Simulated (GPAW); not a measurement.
# LiPd (P-6m2) in GPAW: a series of runs

The runs below take LiPd through single point, electrostatic potential, with revPBE+D3(BJ), RPBE.

Program: GPAW 26.7.0. These are calculated values, not measurements. Logs are shortened: lines on timing, memory, paths and dates and some standing lists are left out, and cuts for length are marked. The log counts tension as positive stress, the text compression.

**1. The cell of the first run**

Symmetry: P-6m2, No. 187, hexagonal system. The conventional cell has a = 2.804 Å, b = 2.804 Å, c = 4.185 Å, α = 90.00°, β = 90.00°, γ = 120.00°. Around Pd (site symmetry -6m2) lie 6 Li at 2.65 Å and 6 Pd at 2.80 Å. Li (site symmetry -6m2) has 6 Pd at 2.65 Å and 6 Li at 2.80 Å as nearest neighbours.

**2. Single point, revPBE+D3(BJ) (volume scaled by 1.04)**

File run.py:

```python
from ase import Atoms
from ase.calculators.mixing import SumCalculator
from ase.dft.bandgap import bandgap
from ase.io import write
from ase.units import GPa
from dftd3.ase import DFTD3
from gpaw import GPAW, PW

atoms = Atoms(['Pd', 'Li'],
              cell=[[2.8037160182, 0.0, 0.0],
                    [-1.4018580091, 2.4280892968, 0.0],
                    [0.0, 0.0, 4.1849562334]],
              scaled_positions=[[0.3333333333, 0.6666666667, 0.5],
                                [0.0, 0.0, 0.0]],
              pbc=True)

calc = GPAW(mode=PW(800),
            xc='revPBE',
            kpts={'size': (11, 11, 7), 'gamma': True},
            occupations={'name': 'improved-tetrahedron-method'},
            nbands=19,
            convergence={'density': 1e-05, 'energy': 1e-05},
            maxiter=150,
            txt='gpaw.txt')
atoms.calc = SumCalculator([calc, DFTD3(method='revpbe', damping='d3bj')])
energy = atoms.get_potential_energy()
forces = atoms.get_forces()
stress = atoms.get_stress()
calc.write('gs.gpw')
write('result.traj', atoms)
print(f'Energy: {energy:.6f} eV')
print('Forces (eV/A):')
print(forces.round(4))
print('Stress (GPa):', (stress / GPa).round(3))
print('Fermi level:', round(calc.get_fermi_level(), 4), 'eV')
print(f'Gap: {bandgap(calc)[0]:.4f} eV, direct: {bandgap(calc, direct=True)[0]:.4f} eV')
```

Potentials or basis: the program's PAW data sets (release 1.2.1) made for this functional, pw.

Run with:

```bash
> OMP_NUM_THREADS=1 python run.py
```

gpaw.txt:

```text
__  _  _
 | _ |_)|_||  |
 |__||  | ||/\| - 26.7.0

Input parameters:
  mode=PW(ecut=800.0),
  convergence={'density': 1e-05, 'energy': 1e-05},
  kpts=MonkhorstPack(size=(11, 11, 7), gamma=True),
  maxiter=150,
  nbands=19,
  occupations=Occupations(name='improved-tetrahedron-method'),
  xc=XC(name='revPBE')

Diagonalizing LCAO Hamiltonian
Converting LCAO to pw mode

        Pd

       Li

Atoms  # Å, Bohr magnetons
|   | symbol |         x |        y |        z |    initial magnetic moments |
|---|--------|-----------|----------|----------|-----------------------------|
| 0 |     Pd | -0.000000 | 1.618726 | 2.092478 | ( 0.0000,  0.0000,  0.0000) |
| 1 |     Li |  0.000000 | 0.000000 | 0.000000 | ( 0.0000,  0.0000,  0.0000) |

Unit cell  # Å
| periodic |         x |        y |        z |  lengths |     angles |
|----------|-----------|----------|----------|----------|------------|
|      yes |  2.803716 | 0.000000 | 0.000000 | 2.803716 |  90.000000 |
|      yes | -1.401858 | 2.428089 | 0.000000 | 2.803716 |  90.000000 |
|      yes |  0.000000 | 0.000000 | 4.184956 | 4.184956 | 120.000000 |

Number of symmetries: 12
Symmetry operations  # r_c * U_cc + t_c -> r_c
|    | kind |            matrix            |
|----|------|------------------------------|
|  0 |  σ   |  1, 1, 0,  0,-1, 0,  0, 0, 1 |
|  1 |  C2  |  1, 1, 0,  0,-1, 0,  0, 0,-1 |
|  2 |  E   |  1, 0, 0,  0, 1, 0,  0, 0, 1 |
|  3 |  σ   |  1, 0, 0,  0, 1, 0,  0, 0,-1 |
|  4 |  C3  |  0, 1, 0, -1,-1, 0,  0, 0, 1 |
|  5 |  S3  |  0, 1, 0, -1,-1, 0,  0, 0,-1 |
|  6 |  σ   |  0,-1, 0, -1, 0, 0,  0, 0, 1 |
|  7 |  C2  |  0,-1, 0, -1, 0, 0,  0, 0,-1 |
|  8 |  σ   | -1, 0, 0,  1, 1, 0,  0, 0, 1 |
|  9 |  C2  | -1, 0, 0,  1, 1, 0,  0, 0,-1 |
| 10 |  C3  | -1,-1, 0,  1, 0, 0,  0, 0, 1 |
| 11 |  S3  | -1,-1, 0,  1, 0, 0,  0, 0,-1 |

BZ-sampling:
  Number of BZ points: 847
  Number of IBZ points: 64

  Monkhorst-Pack size: [11, 11, 7]
  Monkhorst-Pack shift: [0, 0, 0]

K-points  # in reciprocal-cell coordinates
|     |                                coordinates |     weight |
|-----|--------------------------------------------|------------|
|   0 | (  0.00000000,   0.00000000,   0.00000000) | 0.00118064 |
|   1 | (  0.00000000,   0.00000000,   0.14285714) | 0.00236128 |
|   2 | (  0.00000000,   0.00000000,   0.28571429) | 0.00236128 |
|   3 | (  0.00000000,   0.00000000,   0.42857143) | 0.00236128 |
|   4 | (  0.09090909,   0.00000000,   0.00000000) | 0.00708383 |
|   5 | (  0.09090909,   0.00000000,   0.14285714) | 0.01416765 |
|   6 | (  0.09090909,   0.00000000,   0.28571429) | 0.01416765 |
|   7 | (  0.09090909,   0.00000000,   0.42857143) | 0.01416765 |
|   8 | (  0.18181818,  -0.09090909,   0.00000000) | 0.00708383 |
|   9 | (  0.18181818,  -0.09090909,   0.14285714) | 0.01416765 |
| ... |                                            |            |
|  63 | (  0.45454545,   0.45454545,   0.42857143) | 0.01416765 |

Plane wave coefficients: 1519
Cutoff: 800.0 eV

Spin-components: 1 (collinear spins)
Bands:           19
Projectors:      9
Spin-degeneracy: 2
Datatype:        complex128

Parallelization:
  kpt:    1
  domain: 1
  band:   1

Density:
  Valence electrons: 17.0
  Components: 1
  Grid points: [20 20 28]
  Charge: 0.0  # |e|

Potential:
  Grid points: [20 20 28]

species:
  Pd:
    name:    Palladium
    Z:       46.0
    valence: 16
    core:    30
    charge:  0.0  # [|e|]
    compensation charges:
      type: gauss
      rc: 0.38  # [Å]
      lmax: 2
    cutoffs:
      filter: 2.38  # [Å]
      core: 2.28  # [Å]
    projectors
    | kind |    occ | energy [eV] | rcut [Å] |
    |------|--------|-------------|----------|
    |   5s |  0.000 |      -3.197 |    1.228 |
    |   4p |  6.000 |     -51.116 |    1.360 |
    |   5p |  0.000 |      -0.334 |    1.360 |
    |   4d | 10.000 |      -3.956 |    1.228 |
    |    s |        |      24.014 |    1.228 |
    |    d |        |      23.256 |    1.228 |

    Using partial waves for Pd as LCAO basis

  Li:
    name:    Lithium
    Z:       3.0
    valence: 1
    core:    2
    charge:  0.0  # [|e|]
    compensation charges:
      type: gauss
      rc: 0.33  # [Å]
      lmax: 2
    cutoffs:
      filter: 1.91  # [Å]
      core: 2.55  # [Å]
    projectors
    | kind |    occ | energy [eV] | rcut [Å] |
    |------|--------|-------------|----------|
    |   2s |  1.000 |      -2.883 |    1.058 |
    |   2p |  0.000 |      -1.096 |    1.058 |
    |    s |        |      24.328 |    1.058 |

    Using partial waves for Li as LCAO basis

Reference energy: -137436.975228  # eV

eigensolver:
  PPCG
  Converge bands: occupied
  niter=2

density mixing:
  MSR1-Mixer
  Pratt-step length: 0.05
  Maximum mixing coefficient: 0.75
  Old densities: 10
  SVD Regularization: 0.005
  Good broyden scale: 1.0
  Trust region scale: 1.0
  Backstep threshold: 4.0
  History deletion threshold: 6.0
  Fourier metric: weight=20.0, sigma=0.015

occupation numbers:
  TetrahedronMethod(rcell=[[0.35666950344065346, 0.20592323381967637, 0.0], [0.0, 0.41184646763935273, 0.0], [0.0, 0.0, 0.23895112498884274]], size=[11, 11, 7], bz2ibzmap=[63, 62, 61, 60, 61, 62, 63, 59, 58, 57, 56, 57, 58, 59, 55, 54, 53, 52, 53, 54, 55, 59, 58, 57, 56, 57, 58, 59, 63, 62, 61, 60, 61, 62, 63, 51, 50, 49, 48, 49, 50, 51, 47, 46, 45, 44, 45, 46, 47, 43, 42, 41, 40, 41, 42, 43, 43, 42, 41, 40, 41, 42, 43, 47, 46, 45, 44, 45, 46, 47, 51, 50, 49, 48, 49, 50, 51, 59, 58, 57, 56, 57, 58, 59, 39, 38, 37, 36, 37, 38, 39, 39, 38, 37, 36, 37, 38, 39, 59, 58, 57, 56, 57, 58, 59, 47, 46, 45, 44, 45, 46, 47, 35, 34, 33, 32, 33, 34, 35, 31, 30, 29, 28, 29, 30, 31, 27, 26, 25, 24, 25, 26, 27, 31, 30, 29, 28, 29, 30, 31, 35, 34, 33, 32, 33, 34, 35, 47, 46, 45, 44, 45, 46, 47, 55, 54, 53, 52, 53, 54, 55, 39, 38, 37, 36, 37, 38, 39, 55, 54, 53, 52, 53, 54, 55, 43, 42, 41, 40, 41, 42, 43, 31, 30, 29, 28, 29, 30, 31, 23, 22, 21, 20, 21, 22, 23, 19, 18, 17, 16, 17, 18, 19, 19, 18, 17, 16, 17, 18, 19, 23, 22, 21, 20, 21, 22, 23, 31, 30, 29, 28, 29, 30, 31, 43, 42, 41, 40, 41, 42, 43, 59, 58, 57, 56, 57, 58, 59, 59, 58, 57, 56, 57, 58, 59, 43, 42, 41, 40, 41, 42, 43, 27, 26, 25, 24, 25, 26, 27, 19, 18, 17, 16, 17, 18, 19, 15, 14, 13, 12, 13, 14, 15, 11, 10, 9, 8, 9, 10, 11, 15, 14, 13, 12, 13, 14, 15, 19, 18, 17, 16, 17, 18, 19, 27, 26, 25, 24, 25, 26, 27, 43, 42, 41, 40, 41, 42, 43, 63, 62, 61, 60, 61, 62, 63, 47, 46, 45, 44, 45, 46, 47, 31, 30, 29, 28, 29, 30, 31, 19, 18, 17, 16, 17, 18, 19, 11, 10, 9, 8, 9, 10, 11, 7, 6, 5, 4, 5, 6, 7, 7, 6, 5, 4, 5, 6, 7, 11, 10, 9, 8, 9, 10, 11, 19, 18, 17, 16, 17, 18, 19, 31, 30, 29, 28, 29, 30, 31, 47, 46, 45, 44, 45, 46, 47, 51, 50, 49, 48, 49, 50, 51, 35, 34, 33, 32, 33, 34, 35, 23, 22, 21, 20, 21, 22, 23, 15, 14, 13, 12, 13, 14, 15, 7, 6, 5, 4, 5, 6, 7, 3, 2, 1, 0, 1, 2, 3, 7, 6, 5, 4, 5, 6, 7, 15, 14, 13, 12, 13, 14, 15, 23, 22, 21, 20, 21, 22, 23, 35, 34, 33, 32, 33, 34, 35, 51, 50, 49, 48, 49, 50, 51, 47, 46, 45, 44, 45, 46, 47, 31, 30, 29, 28, 29, 30, 31, 19, 18, 17, 16, 17, 18, 19, 11, 10, 9, 8, 9, 10, 11, 7, 6, 5, 4, 5, 6, 7, 7, 6, 5, 4, 5, 6, 7, 11, 10, 9, 8, 9, 10, 11, 19, 18, 17, 16, 17, 18, 19, 31, 30, 29, 28, 29, 30, 31, 47, 46, 45, 44, 45, 46, 47, 63, 62, 61, 60, 61, 62, 63, 43, 42, 41, 40, 41, 42, 43, 27, 26, 25, 24, 25, 26, 27, 19, 18, 17, 16, 17, 18, 19, 15, 14, 13, 12, 13, 14, 15, 11, 10, 9, 8, 9, 10, 11, 15, 14, 13, 12, 13, 14, 15, 19, 18, 17, 16, 17, 18, 19, 27, 26, 25, 24, 25, 26, 27, 43, 42, 41, 40, 41, 42, 43, 59, 58, 57, 56, 57, 58, 59, 59, 58, 57, 56, 57, 58, 59, 43, 42, 41, 40, 41, 42, 43, 31, 30, 29, 28, 29, 30, 31, 23, 22, 21, 20, 21, 22, 23, 19, 18, 17, 16, 17, 18, 19, 19, 18, 17, 16, 17, 18, 19, 23, 22, 21, 20, 21, 22, 23, 31, 30, 29, 28, 29, 30, 31, 43, 42, 41, 40, 41, 42, 43, 55, 54, 53, 52, 53, 54, 55, 39, 38, 37, 36, 37, 38, 39, 55, 54, 53, 52, 53, 54, 55, 47, 46, 45, 44, 45, 46, 47, 35, 34, 33, 32, 33, 34, 35, 31, 30, 29, 28, 29, 30, 31, 27, 26, 25, 24, 25, 26, 27, 31, 30, 29, 28, 29, 30, 31, 35, 34, 33, 32, 33, 34, 35, 47, 46, 45, 44, 45, 46, 47, 59, 58, 57, 56, 57, 58, 59, 39, 38, 37, 36, 37, 38, 39, 39, 38, 37, 36, 37, 38, 39, 59, 58, 57, 56, 57, 58, 59, 51, 50, 49, 48, 49, 50, 51, 47, 46, 45, 44, 45, 46, 47, 43, 42, 41, 40, 41, 42, 43, 43, 42, 41, 40, 41, 42, 43, 47, 46, 45, 44, 45, 46, 47, 51, 50, 49, 48, 49, 50, 51, 63, 62, 61, 60, 61, 62, 63, 59, 58, 57, 56, 57, 58, 59, 55, 54, 53, 52, 53, 54, 55, 59, 58, 57, 56, 57, 58, 59, 63, 62, 61, 60, 61, 62, 63], parallel_layout=<1x1x1>)

poisson solver:
  ecut: 6400.0  # eV

xc functional:
  name: revPBE with 2 nearest neighbor stencil

convergence criteria:
- Maximum integral of absolute [dens]ity change: 1e-05 electrons / valence electron
- Maximum [total energy] change in last 3 cyles: 1e-05 eV / valence electron
- Maximum integral of absolute [eigenst]ate change: 4e-08 eV^2 / valence electron
maximum number of iterations: 150

SCF iterations
|iter     | |      energy | eigst |  dens |
|---------|-|-------------|-------|-------|
|iter:   1| |   -9.299516 | +0.35 |       |
|iter:   2| |   -7.701083 | -1.88 | -0.68 |
|iter:   3| |   -6.021685 | -1.10 | -0.81 |
|iter:   4| |   -6.008496 | -2.88 | -1.65 |
|iter:   5| |   -5.999089 | -2.46 | -1.80 |
|iter:   6| |   -5.999152 | -4.50 | -2.80 |
|iter:   7| |   -5.999183c| -4.76 | -3.12 |
|iter:   8| |   -5.999188c| -6.87 | -3.72 |
|iter:   9| |   -5.999194c| -7.46c| -4.06 |
|iter:  10| |   -5.999195c| -7.80c| -4.85 |
|iter:  11| |   -5.999196c| -8.38c| -5.35c|

Converged in 11 steps
Energy contributions relative to reference atoms: (reference = -137436.975228)

Energy contributions:
  Kinetic:          -1.423143
  Coulomb:          -2.719633
  Zero:             -0.147385
  External:          0.000000
  Xc:               -1.709035
  Entropy:           0.000000
  Spinorbit:         0.000000
  ----------------------------
  Free energy:      -5.999196
  Extrapolated:     -5.999196

dipole moment: (-3.511749, 0.179821, -2.388450)  # |e|*Ang

Fermi level: 5.627
Eigenvalues  # (at kpt = [0.000, 0.000, 0.000])
| band index |      eig [eV] | occ [0-2] |
|------------|---------------|-----------|
|          0 |       -44.168 |     2.000 |
|          1 |       -44.020 |     2.000 |
|          2 |       -44.020 |     2.000 |
|          3 |        -0.117 |     2.000 |
|          4 |         1.864 |     2.000 |
|          5 |         3.184 |     2.000 |
[... 9 lines left out ...]
|         15 |        25.540 |     0.000 |
|         16 |        28.559 |     0.000 |
|        ... |               |           |
|         18 |        30.055 |     0.000 |

No gap
No difference between direct/indirect transitions

Forces  # eV/Ang
|       x |       y |       z |
|---------|---------|---------|
| 0.00000 | 0.00000 | 0.00000 |  # Pd   0
| 0.00000 | 0.00000 | 0.00000 |  # Li   1

Stress tensor  # eV/Ang^3
|         x |         y |         z |
|-----------|-----------|-----------|
| -0.015320 | -0.000000 |  0.000000 |
|  0.000000 | -0.015320 |  0.000000 |
|  0.000000 |  0.000000 | -0.010772 |

# Writing to gs.gpw (mode='')
```

Wall time 31 s (1 thread of Arm Neoverse V1, shared host); peak memory 0.19 GiB.

Results:

| Item | Value |
| --- | --- |
| Free energy | -7.6302 eV |
| Pressure | -7.5 GPa |
| Band gap on the k mesh | none (metal or under the smearing width) |
| Dispersion energy per atom | -0.815 eV |

Levels at points of the mesh, in eV from the Fermi level:
```tsv
k point	band 5	band 6	band 7	band 8	band 9	band 10	band 11	band 12	band 13	band 14
(0.00, 0.00, 0.00)	-3.76	-2.44	-2.44	-1.09	-1.09	1.27	7.41	16.34	16.34	17.45
```

Caveat: pairwise dispersion overbinds metals, which lowers pressure and volume.

**3. Electrostatic potential, RPBE (atoms moved at random, drawn with an rms of 0.02 Å)**

File run.py:

```python
from ase import Atoms
from ase.dft.bandgap import bandgap
from ase.io import write
from ase.units import Bohr, GPa
from gpaw import GPAW, PW
from gpaw.elf import elf_from_dft_calculation

atoms = Atoms(['Pd', 'Li'],
              cell=[[2.7673, 0.0, 0.0],
                    [-1.38365, 2.3965520999, 0.0],
                    [0.0, 0.0, 4.1306]],
              scaled_positions=[[0.33803, 0.672279, 0.497359],
                                [-0.005091, -0.003167, -0.000221]],
              pbc=True)

calc = GPAW(mode=PW(800),
            xc='RPBE',
            kpts={'size': (11, 11, 7), 'gamma': True},
            occupations={'name': 'improved-tetrahedron-method'},
            nbands=19,
            convergence={'density': 1e-05, 'energy': 1e-05},
            maxiter=150,
            txt='gpaw.txt')
atoms.calc = calc
energy = atoms.get_potential_energy()
forces = atoms.get_forces()
stress = atoms.get_stress()
calc.write('gs.gpw')
write('result.traj', atoms)
print(f'Energy: {energy:.6f} eV')
print('Forces (eV/A):')
print(forces.round(4))
print('Stress (GPa):', (stress / GPa).round(3))
print('Fermi level:', round(calc.get_fermi_level(), 4), 'eV')
print(f'Gap: {bandgap(calc)[0]:.4f} eV, direct: {bandgap(calc, direct=True)[0]:.4f} eV')

# fields on the real-space grid
write('density.cube', atoms, data=calc.get_pseudo_density() * Bohr**3)
write('potential.cube', atoms, data=calc.get_electrostatic_potential())
write('elf.cube', atoms, data=elf_from_dft_calculation(calc).data)
```

Potentials or basis: the program's PAW data sets (release 1.2.1) made for this functional, pw.

Run with:

```bash
> OMP_NUM_THREADS=1 python run.py
```

It took 3.2 min on 1 thread of Arm Neoverse V1, shared host; peak memory 0.44 GiB.

It converged, with:

| Property | Result |
| --- | --- |
| Free energy | -5.8769 eV |
| Pressure | 6.4 GPa |
| Largest force | 0.052 eV/Å |
| Band gap on the k mesh | none (metal or under the smearing width) |

Forces in eV/Å, atoms in the order of the input:
```
Pd  -0.016 -0.020  0.045
Li   0.016  0.020 -0.045
```

Stress tensor (GPa, compression positive):
```
 7.41  0.14 -0.01
 0.14  6.99  0.00
-0.01  0.00  4.88
```

Levels at points of the mesh, in eV from the Fermi level:
| k point | band 5 | band 6 | band 7 | band 8 | band 9 | band 10 | band 11 | band 12 | band 13 | band 14 |
| --- | --- | --- | --- | --- | --- | --- | --- | --- | --- | --- |
| (0.00, 0.00, 0.00) | -3.95 | -2.57 | -2.57 | -1.13 | -1.12 | 1.24 | 7.67 | 16.70 | 16.79 | 17.65 |
